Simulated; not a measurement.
Runs of the program on Mg. It takes space group P6_3/mmc (No. 194, hexagonal). The conventional cell has a = 3.209 Å, b = 3.209 Å, c = 5.210 Å, α = 90.00°, β = 90.00°, γ = 120.00°. Mg (site symmetry -6m2) has 12 Mg at 3.20 to 3.21 Å as nearest neighbours.

```csv
task,level,potentials or basis,spin,cell,k mesh,cutoff (eV),smearing,sphere radius (all atoms),basis error allowed,other keys,gap on the mesh (eV),pressure (GPa),moment (μB)
relaxation of the atoms,r2SCAN+D3(BJ)+ATM,"all-electron LAPW, scalar-relativistic",off,"atoms relaxed from: atoms moved at random, drawn with an rms of 0.02 Å",8 × 8 × 4,-,fermi-dirac 0.1 eV,-,0.001 eV/atom,-,-,-1.8,-
single point,revPBE-LDA,"all-electron LAPW, non-relativistic","non-collinear, antiferromagnetic start",as given,8 × 8 × 4,92,fermi-dirac 0.01 eV,-,0.002 eV/atom,-,none,1.5,0.00
single point,BLYP,"all-electron LAPW, scalar-relativistic","collinear, ferromagnetic start",as given,-,104,fermi-dirac 0.05 eV,-,0.001 eV/atom,-,none,(a),0.00
projected density of states,revPBE+D4,"all-electron LAPW, scalar-relativistic","collinear, ferrimagnetic start","atoms moved at random, drawn with an rms of 0.15 Å",10 × 10 × 5,122,fermi-dirac 0.1 eV,-,0.001 eV/atom,-,-,-1.0,0.00
```

Task: Fill in the values left out.

Result: (a) 0.5.

Caveats: the starting moments weren't kept (some runs); the k mesh is thin for a metal, which can move the energy by tens of meV per atom (some runs); pairwise dispersion overbinds metals, which lowers pressure and volume (some runs).

A gap of «none» marks a metal or a gap under the smearing width.

Runs at the PBE level aren't shown here.

Timing: 4 timed runs behind this (inputs of 2 atoms) took 11 to 83 s of wall time each, on one thread of various AMD EPYC, Arm Neoverse and Intel Xeon processors. Of these: BLYP single point, 11 s; revPBE-LDA single point, 12 s. Launch command: `dft run input.yaml --threads 1 --pin off --max-ram 2560MiB --backend cpu --events-out ev --progress --plain --runs-dir out`. The times give a sense of scale, and aren't a controlled comparison. The hosts were shared, so the times are rough. The program was a development build.
